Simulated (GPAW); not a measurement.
The system is SiC (Moissanite 3C).

```xyz
2
Lattice="0.0000 2.1790 2.1790 2.1790 0.0000 2.1790 2.1790 2.1790 0.0000" Properties=species:S:1:pos:R:3 pbc="T T T"
Si    0.0000    0.0000    0.0000
C     1.0895    1.0895    1.0895
```

Base run:

| Item | Value |
| --- | --- |
| Program | GPAW 26.7.0 |
| Functional | rSCAN |
| Potentials or basis | GPAW PAW data sets (gpaw-data 1.2.1) |
| Cutoff | 800 eV |
| Basis | pw |
| k mesh | 10 × 10 × 10 |
| Occupations | fermi-dirac, width 0.05 eV |
| Spin | no spin polarisation |

Its results: band gap on the k mesh 1.74 eV, indirect (least direct gap 5.07 eV).

**Question.** The run is repeated on the same cell with these changes: functional from rSCAN to PBE; basis from pw to lcao:dzp. What comes out?

**Answer.** Band gap on the k mesh 1.38 eV, indirect (least direct gap 4.61 eV).

Several settings changed at once, so the effect can't be laid on one alone.

Caveats: the basis of atomic orbitals isn't converged, which shifts pressures, moduli and gaps (some runs).

Not every run made on this cell is shown here.

Wall time of the runs with 2 atoms in the input: rSCAN band structure, 1.7 min on one thread of Arm Neoverse V1; PBE band structure, 2.9 min on one thread of AMD EPYC 9R14 (Zen 4). The times give a sense of scale, and aren't a controlled comparison. The hosts were shared, so the times are rough.
